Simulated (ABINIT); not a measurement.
# Li (Im-3m) in ABINIT: equation of state

How stiff is Li in PBE, and what volume does it want? The cell is scaled to several volumes.

Everything below comes from runs of ABINIT 10.8.3 (patched build). Logs are shortened: lines on timing, memory, paths and dates and some standing lists are left out, and cuts for length are marked. The log counts tension as positive stress, the text compression.

## Step 1: The structure

It takes space group Im-3m (No. 229, cubic). The conventional cell has a = 3.509 Å, b = 3.509 Å, c = 3.509 Å, α = 90.00°, β = 90.00°, γ = 90.00°. Around Li (site symmetry m-3m) lie 8 Li at 3.04 Å.

## Step 2: Equation of state, PBE

The input, run.abi:

```
# Datasets: one volume each
ndtset 7
getwfk -1
scalecart1 3*0.9795861087
scalecart2 3*0.9864848297
scalecart3 3*0.9932883884
scalecart4 3*1.0000000000
scalecart5 3*1.0066227096
scalecart6 3*1.0131594038
scalecart7 3*1.0196128224

# Pseudopotentials
pp_dirpath "./"
pseudos "Li.GGA_PBE-JTH.xml"

# Structure
acell 3*1.0 Angstrom
rprim
    -1.7546500000     1.7546500000     1.7546500000
     1.7546500000    -1.7546500000     1.7546500000
     1.7546500000     1.7546500000    -1.7546500000
ntypat 1
znucl 3
natom 1
typat 1
xred
     0.0000000000     0.0000000000     0.0000000000

# Plane-wave basis
ecut 15.0
pawecutdg 30.0

# k points
kptopt 1
ngkpt 11 11 11
nshiftk 1
shiftk 0.0 0.0 0.0

# Exchange and correlation
ixc 11

# Bands and occupations
nband 6
occopt 3
tsmear 0.05 eV

# SCF cycle
nstep 100
tolvrs 1.0e-9

# Output
iomode 3
prtwf 1
prtden 0
prteig 0
prtebands 0
```

Potentials or basis: JTH PAW PBE v2.0.

On the command line:

```console
> abinit run.abi > log 2>&1
```

run.abo:

```text
.Version 10.8.3 of ABINIT
 DATASET    1 : space group Im -3 m (#229); Bravais cI (body-center cubic)
================================================================================
 Values of the parameters that define the memory need for DATASET  1.
     intxc =       0    ionmov =       0      iscf =      17    lmnmax =       9
     lnmax =       5     mgfft =      20  mpssoang =       2    mqgrid =    3001
     natom =       1  nloc_mem =       2    nspden =       1   nspinor =       1
    nsppol =       1      nsym =      48    n1xccc =       1    ntypat =       1
    occopt =       3   xclevel =       2
       mpw =         392          nfft =        8000          nkpt =          56
 PAW method is used; the additional fine FFT grid is defined by:
   mgfftf=        30    nfftf =     27000
================================================================================
================================================================================
[... 71 lines left out ...]
 DATASET    7 : space group Im -3 m (#229); Bravais cI (body-center cubic)
================================================================================
 Values of the parameters that define the memory need for DATASET  7.
     intxc =       0    ionmov =       0      iscf =      17    lmnmax =       9
     lnmax =       5     mgfft =      24  mpssoang =       2    mqgrid =    3001
     natom =       1  nloc_mem =       2    nspden =       1   nspinor =       1
    nsppol =       1      nsym =      48    n1xccc =       1    ntypat =       1
    occopt =       3   xclevel =       2
       mpw =         444          nfft =       13824          nkpt =          56
 PAW method is used; the additional fine FFT grid is defined by:
   mgfftf=        30    nfftf =     27000
================================================================================
================================================================================

--------------------------------------------------------------------------------
------------- Echo of variables that govern the present computation ------------
--------------------------------------------------------------------------------
 -outvars: echo values of preprocessed input variables --------
            acell      1.8897261259E+00  1.8897261259E+00  1.8897261259E+00 Bohr
              amu      6.94100000E+00
             ecut      1.50000000E+01 Hartree
           getwfk          -1
                       outvar_i_n : Printing only first  50 k-points.
              ixc          11
           jdtset        1    2    3    4    5    6    7
                       outvar_i_n : Printing only first  50 k-points.
         kptrlatt       11    0    0      0   11    0      0    0   11
          kptrlen1     6.18849862E+01
          kptrlen2     6.23208103E+01
          kptrlen3     6.27506226E+01
          kptrlen4     6.31746262E+01
[... 42 lines left out ...]
                       1.7777401479E+00  1.7777401479E+00 -1.7777401479E+00
            rprim7    -1.7890636388E+00  1.7890636388E+00  1.7890636388E+00
                       1.7890636388E+00 -1.7890636388E+00  1.7890636388E+00
                       1.7890636388E+00  1.7890636388E+00 -1.7890636388E+00
          spgroup         229
           tolvrs      1.00000000E-09
           tsmear      1.83746611E-03 Hartree
            typat      1
           useylm           1
                       outvars : Printing only first  50 k-points.
            znucl        3.00000

================================================================================

 chkinp: Checking input parameters for consistency, jdtset=   1.

 chkinp: Checking input parameters for consistency, jdtset=   2.
[... 40 lines left out ...]
 getcut: wavevector=  0.0000  0.0000  0.0000  ngfft=  30  30  30
         ecut(hartree)=     30.000   => boxcut(ratio)=   2.16273

--- Pseudopotential description ------------------------------------------------
- pspini: atom type   1  psp file is ./Li.GGA_PBE-JTH.xml
 Pseudopotential format is: paw10
 basis_size (lnmax)=  5 (lmn_size=  9), orbitals=   0   0   0   1   1
 Spheres core radius: rc_sph= 1.60264751
 Shapefunction is BESSEL type: shapef(r,l)=aa(1,l)*jl(q(1,l)*r)+aa(2,l)*jl(q(2,l)*r)
 Radius for shape functions =  1.30023672
 Compensation charge density is not taken into account in XC energy/potential

   1.71693665E+01                                ecore*ucvol(ha*bohr**3)
--------------------------------------------------------------------------------

[... 1116 lines left out ...]
-Cartesian components of stress tensor (GPa)         [Pressure= -1.4236E+00 GPa]
- sigma(1 1)=  1.42362541E+00  sigma(3 2)=  0.00000000E+00
- sigma(2 2)=  1.42362541E+00  sigma(3 1)=  0.00000000E+00
- sigma(3 3)=  1.42362541E+00  sigma(2 1)=  0.00000000E+00

== END DATASET(S) ==============================================================
================================================================================

 -outvars: echo values of variables after computation  --------
            acell      1.8897261259E+00  1.8897261259E+00  1.8897261259E+00 Bohr
           etotal1    -7.5207896267E+00
           etotal2    -7.5207734519E+00
           etotal3    -7.5207306182E+00
           etotal4    -7.5206630657E+00
           etotal5    -7.5205729049E+00
           etotal6    -7.5204619558E+00
           etotal7    -7.5203319054E+00
            fcart1    -0.0000000000E+00 -0.0000000000E+00 -0.0000000000E+00
            fcart2    -0.0000000000E+00 -0.0000000000E+00 -0.0000000000E+00
            fcart3    -0.0000000000E+00 -0.0000000000E+00 -0.0000000000E+00
            fcart4    -0.0000000000E+00 -0.0000000000E+00 -0.0000000000E+00
            fcart5    -0.0000000000E+00 -0.0000000000E+00 -0.0000000000E+00
            fcart6    -0.0000000000E+00 -0.0000000000E+00 -0.0000000000E+00
            fcart7    -0.0000000000E+00 -0.0000000000E+00 -0.0000000000E+00
            rprim1    -1.7188307656E+00  1.7188307656E+00  1.7188307656E+00
                       1.7188307656E+00 -1.7188307656E+00  1.7188307656E+00
                       1.7188307656E+00  1.7188307656E+00 -1.7188307656E+00
[... 17 lines left out ...]
                       1.7890636388E+00  1.7890636388E+00 -1.7890636388E+00
           strten1     1.5704175572E-06  1.5704175572E-06  1.5704175572E-06
                       0.0000000000E+00  0.0000000000E+00  0.0000000000E+00
           strten2     1.1083207143E-05  1.1083207143E-05  1.1083207143E-05
                       0.0000000000E+00  0.0000000000E+00  0.0000000000E+00
           strten3     1.9862255336E-05  1.9862255336E-05  1.9862255336E-05
                       0.0000000000E+00  0.0000000000E+00  0.0000000000E+00
           strten4     2.7944982949E-05  2.7944982949E-05  2.7944982949E-05
                       0.0000000000E+00  0.0000000000E+00  0.0000000000E+00
           strten5     3.5354062793E-05  3.5354062793E-05  3.5354062793E-05
                       0.0000000000E+00  0.0000000000E+00  0.0000000000E+00
           strten6     4.2154018580E-05  4.2154018580E-05  4.2154018580E-05
                       0.0000000000E+00  0.0000000000E+00  0.0000000000E+00
           strten7     4.8388044333E-05  4.8388044333E-05  4.8388044333E-05
                       0.0000000000E+00  0.0000000000E+00  0.0000000000E+00
 Calculation completed.
```

Wall time 23 s (1 thread of Arm Neoverse V1, shared host); peak memory 0.11 GiB.

Results:

| Property | Result |
| --- | --- |
| Equilibrium volume | 20.28 Å³/atom (rough: see the caveat) |
| Bulk modulus | 13.9 GPa (rough) |

Energy against volume, from the lowest point:
```tsv
volume (Å³/atom)	energy (meV/atom)
20.312	0.00
20.744	0.44
21.177	1.61
21.609	3.44
22.041	5.90
22.473	8.92
22.905	12.46
```

Caveat: pressures at fixed basis lie under the slope of the energies; the minimum lies near or beyond the end of the volumes run.
